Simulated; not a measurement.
NaInO2: a faulty run and its cure

Intended: NaInO2, PBE, plane waves and PAW. The input:

```yaml
crystal:
  lattice:
    - [1.6228770502, 0.9369685018, 5.4261265809]
    - [-1.6228770502, 0.9369685018, 5.4261265809]
    - [0.0, -1.8739370036, 5.4261265809]
  atoms:
    - { symbol: Na, position: [0.5, 0.5, 0.5] }
    - { symbol: In, position: [0.0, 0.0, 0.0] }
    - { symbol: O, position: [0.73844513, 0.73844513, 0.73844513] }
    - { symbol: O, position: [0.26155487, 0.26155487, 0.26155487] }
basis:
  ecutwfc: 110
kpoints:
  mp_grid: { grid: [12, 12, 12] }
hamiltonian:
  xc: pbe
scf:
  occupations: { method: gaussian, width: 0.02 }
output:
  forces: true
  stress: true
  eigenvalues: true
```

The program printed (HF is the Harris–Foulkes energy, dr2 the density residual in eV):

```text
Warning: basis.ecutwfc = 110 eV is below the records' recommended 420 eV, and the density's cutoff is lower with it unless basis.ecutrho_ratio is high enough to keep the records' density cutoff: compare with a run at a higher cutoff
basis.fft_grid_basis auto: the FFT boxes are laid along the combinations [[1, 0, -1], [0, 1, -1], [0, 0, 1]] of the cell's own vectors, 3.246, 3.246 and 5.741 Å long. The dense box has 15×15×20 points. Along the cell's own vectors, as sized, it would have 20×20×20, 1.78 times as many. Of the 12 symmetry operations that the crystal satisfies within crystal.symmetry.tolerance (time reversal apart …
Pseudopotential: Na, paw, valence charge 9, recommended cutoff 420 eV (normal)
Pseudopotential: In, paw, valence charge 13, recommended cutoff 420 eV (normal)
Pseudopotential: O, paw, valence charge 6, recommended cutoff 420 eV (normal)
Crystal: 4 atoms, lattice volume = 49.505 Å³
Basis set: ecut = 110 eV, 129 PW (Γ), FFT grids on a1−a3, a2−a3, a3, exchange–correlation on 30×30×40 points (8 copies of the dense FFT grid, shifted against one another)
Bands: 21, of which v1, the nominal top of the filled ones, is band 17 counted from 1 (16 counted from 0)
Symmetry: 12 space group operations
Space group: R-3m (ITA 166), of the structure as read, at distance tolerance 3.7e-5 Å
k-points: 189 of 1728
Initial density: superposition of atomic densities, corrected by the library's trained network
SCF iter   1: HF=-7974.108562 eV  Δρ=7.80e-1  dr2=1.87e2
SCF iter   2: HF=-7868.355564 eV  Δρ=1.75e-1  dr2=1.71e1
SCF iter   3: HF=-7861.822038 eV  Δρ=5.45e-2  dr2=3.65e0
SCF iter   4: HF=-7860.583922 eV  Δρ=2.03e-2  dr2=1.40e-1
   ...
SCF iter   7: HF=-7860.575547 eV  Δρ=9.04e-5  dr2=3.54e-6
SCF iter   8: HF=-7860.575547 eV  Δρ=1.43e-5  dr2=2.09e-7
SCF iter   9: F=-7860.575547 eV  HF=-7860.575547 eV  Δρ=1.05e-6  dr2=4.12e-10
Error: refused after 9 iterations: one_centre_occupation = 2.42e0 (threshold 2.00e0); read on the Na atom at site 0 (counted from 0), in its partial waves of l = 1. The loop had accepted its state. The figure is how many electrons the atom's PAW partial-wave expansion lays in one spin orbital inside its sphere …
```

Problem. What is the cause?
A. Starting moments without spin polarisation
B. A Hubbard U on a shell that the atom lacks
C. A cutoff far under the potentials' need
D. An SCF threshold too tight for the iterations allowed
E. Two atoms' positions swapped

Solution. C. The plane waves can't represent the pseudo-wavefunctions. The cure is the recommended cutoff.

Fix:

```diff
 basis:
-  ecutwfc: 110
+  ecutwfc: 420
```

Result of the mended run: a gap on the mesh of 2.12 eV, a largest force of 0.207 eV/Å.

Timing: of two timed runs behind this (inputs of 4 atoms; 1 unconverged or failed), the shorter lasted 3.1 s of wall time and the longer 10 s, on 2 threads (processor not recorded). The program was a development build.
